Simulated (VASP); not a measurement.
# CdTe (P6_3mc) in VASP: single point with PBEsol

Aim: the single point of CdTe with PBEsol.

Everything below comes from runs of VASP 6.6.1. Logs are shortened: lines on timing, memory, paths and dates and some standing lists are left out, and cuts for length are marked.

## 1. Starting point

It takes space group P6_3mc (No. 186, hexagonal). Conventional cell: a = 4.633 Å, b = 4.633 Å, c = 7.602 Å, α = 90.00°, β = 90.00°, γ = 120.00°. Cd (site symmetry 3m) is surrounded by 4 Te at 2.84 to 2.85 Å. Te (site symmetry 3m) has 4 Cd at 2.84 to 2.85 Å as nearest neighbours.

Measurements of this composition are mostly on another form, of space group No. 216.

## 2. Single point, PBEsol

The input, INCAR:

```
SYSTEM = CdTe
ALGO = Fast
EDIFF = 1E-6
ENCUT = 520
GGA = PS
ISIF = 2
ISMEAR = 0
LASPH = .True.
LCHARG = .True.
LELF = .True.
LREAL = .False.
LVHAR = .True.
LWAVE = .False.
NBANDS = 26
NELM = 100
PREC = Accurate
SIGMA = 0.05
```

The input, KPOINTS:

```
k-points
0
Gamma
  9 9 6
  0 0 0
```

The input, POSCAR:

```
CdTe
1.0
    4.6332671542      0.0000000000      0.0000000000
   -2.3166335771      4.0125270580      0.0000000000
    0.0000000000      0.0000000000      7.6024321800
Cd Te
2 2
Direct
    0.3333333333      0.6666666667      0.0003645600
    0.6666666667      0.3333333333      0.5003645600
    0.3333333333      0.6666666667      0.3746354400
    0.6666666667      0.3333333333      0.8746354400
```

Potentials or basis: VASP PAW PBE potentials, release 64 (Cd, Te).

Launch:

```bash
$ cat potpaw_PBE.64/Cd/POTCAR potpaw_PBE.64/Te/POTCAR > POTCAR
$ mpirun -np 1 vasp_std > vasp.out
```

OUTCAR:

```text
SYSTEM = CdTe
   EDIFF = 1E-6
   ENCUT = 520
   GGA = PS
   ISIF = 2
   ISMEAR = 0
   LASPH = .True.
   LREAL = .False.
   NELM = 100
   PREC = Accurate

 ion  position               nearest neighbor table
   1  0.333  0.667  0.000-   4 2.84   4 2.84   4 2.84   3 2.85
   2  0.667  0.333  0.500-   3 2.84   3 2.84   3 2.84   4 2.85
   3  0.333  0.667  0.375-   2 2.84   2 2.84   2 2.84   1 2.85
   4  0.667  0.333  0.875-   1 2.84   1 2.84   1 2.84   2 2.85

  LATTYP: Found a hexagonal cell.
 ALAT       =     4.6332671542
 C/A-ratio  =     1.6408361372

  Lattice vectors:

 A1 = (   4.6332671542,   0.0000000000,   0.0000000000)
 A2 = (  -2.3166335771,   4.0125270580,   0.0000000000)
 A3 = (   0.0000000000,   0.0000000000,   7.6024321800)

Analysis of symmetry for initial positions (statically):
=====================================================================
 Subroutine PRICEL returns:
 Original cell was already a primitive cell.

 Routine SETGRP: Setting up the symmetry group for a
 hexagonal supercell.

 Subroutine GETGRP returns: Found 12 space group operations
 (whereof  6 operations were pure point group operations)
 out of a pool of 24 trial point group operations.

The static configuration has the point symmetry C_3v.
 The point group associated with its full space group is C_6v.

Analysis of symmetry for dynamics (positions and initial velocities):
=====================================================================
 Subroutine PRICEL returns:
 Original cell was already a primitive cell.

 Routine SETGRP: Setting up the symmetry group for a
 hexagonal supercell.

 Subroutine GETGRP returns: Found 12 space group operations
 (whereof  6 operations were pure point group operations)
 out of a pool of 24 trial point group operations.

The dynamic configuration has the point symmetry C_3v.
 The point group associated with its full space group is C_6v.

 Subroutine INISYM returns: Found 12 space group operations
 (whereof  6 operations are pure point group operations),
 and found     1 'primitive' translations

----------------------------------------------------------------------------------------

                                     Primitive cell

  volume of cell :     141.3377

  direct lattice vectors                    reciprocal lattice vectors
     4.633267154  0.000000000  0.000000000     0.215830421  0.124609752  0.000000000
    -2.316633577  4.012527058  0.000000000     0.000000000  0.249219503  0.000000000
     0.000000000  0.000000000  7.602432180     0.000000000  0.000000000  0.131536852

  length of vectors
     4.633267154  4.633267154  7.602432180     0.249219503  0.249219503  0.131536852

  position of ions in fractional coordinates (direct lattice)
     0.333333333  0.666666667  0.000364560
     0.666666667  0.333333333  0.500364560
     0.333333333  0.666666667  0.374635440
     0.666666667  0.333333333  0.874635440

  ion indices of the primitive-cell ions
   primitive index   ion index
                 1           1
                 2           2
                 3           3
                 4           4

----------------------------------------------------------------------------------------

 KPOINTS: k-points

Automatic generation of k-mesh.
 Grid dimensions read from file:
 generate k-points for:    9    9    6

 Generating k-lattice:

  Cartesian coordinates                     Fractional coordinates (reciprocal lattice)
     0.023981158  0.013845528  0.000000000     0.111111111  0.000000000  0.000000000
     0.000000000  0.027691056  0.000000000     0.000000000  0.111111111  0.000000000
     0.000000000  0.000000000  0.021922809     0.000000000  0.000000000  0.166666667

  Length of vectors
     0.027691056  0.027691056  0.021922809

  Shift w.r.t. Gamma in fractional coordinates (k-lattice)
     0.000000000  0.000000000  0.000000000

 Subroutine IBZKPT returns following result:
 ===========================================

 Found     48 irreducible k-points:

 Following reciprocal coordinates:
            Coordinates               Weight
  0.000000  0.000000  0.000000      1.000000
  0.111111  0.000000  0.000000      6.000000
  0.222222  0.000000  0.000000      6.000000
  0.333333  0.000000  0.000000      6.000000
  0.444444  0.000000  0.000000      6.000000
  0.111111  0.111111  0.000000      6.000000
[... 16 lines left out ...]
  0.333333  0.222222  0.166667     24.000000
  0.333333  0.333333  0.166667      4.000000
 [... further k-points ...]
   k-points           NKPTS =     48   k-points in BZ     NKDIM =     48   number of bands    NBANDS=     26
   number of dos      NEDOS =    301   number of ions     NIONS =      4
   total plane-waves  NPLWV =  77760
   dimension x,y,z NGX =    36 NGY =   36 NGZ =   60
   dimension x,y,z NGXF=    72 NGYF=   72 NGZF=  120
   ions per type =               2   2
   NGX,Y,Z   is equivalent  to a cutoff of  12.92, 12.92, 13.12 a.u.
   NGXF,Y,Z  is equivalent  to a cutoff of  25.83, 25.83, 26.24 a.u.
 SYSTEM =  CdTe
   PREC   = accura    normal or accurate (medium, high low for compatibility)
   ISTART =      0    job   : 0-new  1-cont  2-samecut
   ICHARG =      2    charge: 1-file 2-atom 10-const
   ISPIN  =      1    spin polarized calculation?
   LNONCOLLINEAR =      F non collinear calculations
   LSORBIT =      F    spin-orbit coupling
   LASPH  =      T    aspherical Exc in radial PAW
   ENCUT  =  520.0 eV  38.22 Ry    6.18 a.u.   8.61  8.61 14.14*2*pi/ulx,y,z
   NELM   =    100;   NELMIN=  2; NELMDL= -5     # of ELM steps
   EDIFF  = 0.1E-05   stopping-criterion for ELM
   LREAL  =      F    real-space projection
   EDIFFG = 0.1E-04   stopping-criterion for IOM
   NSW    =      0    number of steps for IOM
   IBRION =     -1    ionic relax: 0-MD 1-quasi-New 2-CG
   NFREE  =      0    steps in history (QN), initial steepest desc. (CG)
   ISIF   =      2    stress and relaxation
   ISYM   =      2    0-nonsym 1-usesym 2-fastsym
   POTIM  = 0.5000    time-step for ionic-motion
   TEBEG  =    0.0;   TEEND  =   0.0 temperature during run
   PSTRESS=    0.0 pullay stress
   NELECT =      36.0000    total number of electrons
   NUPDOWN=      -1.0000    fix difference up-down
   EMIN   =  10.00;   EMAX   =-10.00  energy-range for DOS
   EFERMI =   0.00;   METHOD = LEGACY
   ISMEAR =     0;   SIGMA  =   0.05  broadening in eV -4-tet -1-fermi 0-gaus
   EFERMI_NEDOS =   21; number of points for ismear=-14 and -15
   IALGO  =     68    algorithm
   IMIX   =      4    mixing-type and parameters
     AMIX     =   0.40;   BMIX     =  1.00
     AMIX_MAG =   1.60;   BMIX_MAG =  1.00
  volume/ion in A,a.u.               =      35.33       238.45
  Fermi-wavevector in a.u.,A,eV,Ry     =   1.037743  1.961049 14.652250  1.076910
  Thomas-Fermi vector in A             =   2.172195
   LORBIT       =      0    0 simple, 1 ext, 2 COOP (PROOUT), +10 PAW based schemes
   GGA     = PS    functional components
   LHFCALC =     F    Hartree Fock is set to
   AEXX    =    0.0000 exact exchange contribution
   IVDW    =     0    specifies the selected vdW correction
   LEPSILON=     F    determine dielectric tensor
   LRPA    =     F    only Hartree local field effects (RPA)
 non-spin polarized calculation
 RMM-DIIS sequential band-by-band and
 Gauss-broadening in eV      SIGMA  =   0.05
  energy-cutoff  :      520.00
  volume of cell :      141.34
 maximum number of plane-waves:      3835
 NGX is ok and might be reduce to    36
   NGX = 17   NGY = 17   NGZ = 29

 number of electron      36.0000005 magnetization

 Free energy of the ion-electron system (eV)
  ---------------------------------------------------
  ext. energy  EPLUGINS =         0.00000000
  ---------------------------------------------------
  free energy    TOTEN  =       -10.95244004 eV

  energy without entropy =      -10.95244004  energy(sigma->0) =      -10.95244004

 E-fermi :   2.1210     XC(G=0):  -8.6088

 val. band max:        1.8974503302   @ k =   0.0000   0.0000   0.0000
 cond. band min:       2.4836236931   @ k =   0.0000   0.0000   0.0000
 fundamental gap:      0.5861733629
 Fermi energy:         2.1210214749

 k-point     1 :       0.0000    0.0000    0.0000
  band No.  band energies     occupation
      1      -9.1279      2.00000
      2      -8.7546      2.00000
      3      -6.2515      2.00000
      4      -6.2457      2.00000
      5      -6.2457      2.00000
      6      -6.2030      2.00000
[... 18 lines left out ...]
     25       7.5438      0.00000
     26       9.0869      0.00000

 k-point     2 :       0.1111    0.0000    0.0000
  band No.  band energies     occupation
      1      -9.0889      2.00000
      2      -8.7373      2.00000
      3      -6.2438      2.00000
      4      -6.2377      2.00000
      5      -6.2192      2.00000
      6      -6.1924      2.00000
[... 18 lines left out ...]
     25       7.8521      0.00000
     26       8.7076      0.00000

 k-point     3 :       0.2222    0.0000    0.0000
  band No.  band energies     occupation
      1      -8.9871      2.00000
      2      -8.6962      2.00000
      3      -6.2252      2.00000
      4      -6.2192      2.00000
      5      -6.1678      2.00000
      6      -6.1659      2.00000
[... 18 lines left out ...]
     25       8.0913      0.00000
     26       8.6807      0.00000

 k-point     4 :       0.3333    0.0000    0.0000
  band No.  band energies     occupation
      1      -8.8631      2.00000
      2      -8.6573      2.00000
      3      -6.2068      2.00000
      4      -6.2018      2.00000
      5      -6.1367      2.00000
      6      -6.1344      2.00000
[... 18 lines left out ...]
     25       8.5963      0.00000
     26       9.0134      0.00000
[... 496 lines left out ...]
      1      -8.7917      2.00000
      2      -8.6547      2.00000
      3      -6.1990      2.00000
      4      -6.1851      2.00000
      5      -6.1377      2.00000
      6      -6.1311      2.00000
[... 18 lines left out ...]
     25       8.3628      0.00000
     26       8.9934      0.00000

 k-point    23 :       0.3333    0.2222    0.1667
  band No.  band energies     occupation
      1      -8.7175      2.00000
      2      -8.6493      2.00000
      3      -6.1969      2.00000
      4      -6.1677      2.00000
      5      -6.1311      2.00000
      6      -6.1192      2.00000
[... 18 lines left out ...]
     25       8.8405      0.00000
     26       9.2487      0.00000

 k-point    24 :       0.3333    0.3333    0.1667
  band No.  band energies     occupation
      1      -8.6699      2.00000
      2      -8.6699      2.00000
      3      -6.1986      2.00000
      4      -6.1441      2.00000
      5      -6.1441      2.00000
      6      -6.1168      2.00000
[... 18 lines left out ...]
     25       8.9285      0.00000
     26       8.9286      0.00000

 [... further k-points ...]

------------------------ aborting loop because EDIFF is reached ----------------------------------------

  FORCE on cell =-STRESS in cart. coord.  units (eV):
  Direction    XX          YY          ZZ          XY          YZ          ZX
  --------------------------------------------------------------------------------------
  -------------------------------------------------------------------------------------
  Total       -0.9930146     -0.9930146     -1.0101099      0.0000000      0.0000000      0.0000000
  in kB      -11.2566286    -11.2566286    -11.4504179      0.0000000      0.0000000      0.0000000
  external PRESSURE =     -11.3212250 kB  Pullay stress =       0.0000000 kB

 VOLUME and BASIS-vectors are now :
 -----------------------------------------------------------------------------
  energy-cutoff  :      520.00
  volume of cell :      141.34
      direct lattice vectors                 reciprocal lattice vectors
     4.633267154  0.000000000  0.000000000     0.215830421  0.124609752  0.000000000
    -2.316633577  4.012527058  0.000000000     0.000000000  0.249219503  0.000000000
     0.000000000  0.000000000  7.602432180     0.000000000  0.000000000  0.131536852

 POSITION                                       TOTAL-FORCE (eV/Angst)
 -----------------------------------------------------------------------------------
     -0.00000      2.67502      0.00277        -0.000000      0.000000     -0.005336
      2.31663      1.33751      3.80399         0.000000     -0.000000     -0.005336
     -0.00000      2.67502      2.84814        -0.000000      0.000000      0.005336
      2.31663      1.33751      6.64936         0.000000      0.000000      0.005336
 -----------------------------------------------------------------------------------
    total drift:                               -0.000000     -0.000000     -0.000219

  FREE ENERGIE OF THE ION-ELECTRON SYSTEM (eV)
  ---------------------------------------------------
  free  energy   TOTEN  =       -10.9524400410 eV

  energy  without entropy=      -10.9524400410  energy(sigma->0) =      -10.95244004
```

Wall time 92 s (1 thread of Intel Xeon 6975P-C (Granite Rapids), shared host); peak memory 0.35 GiB.

What came out:

* Free energy: -10.9524 eV
* Pressure: -1.1 GPa
* Largest force: 0.005 eV/Å
* Band gap on the k mesh: 0.59 eV, direct

Forces on the atoms (eV/Å):
```
Cd   0.000  0.000 -0.005
Cd   0.000  0.000 -0.005
Te   0.000  0.000  0.005
Te   0.000  0.000  0.005
```

Caveat: the PAW data sets were made with another functional, which shifts forces and pressure a little; spin-orbit coupling is left out, which moves the levels of the heavy elements.
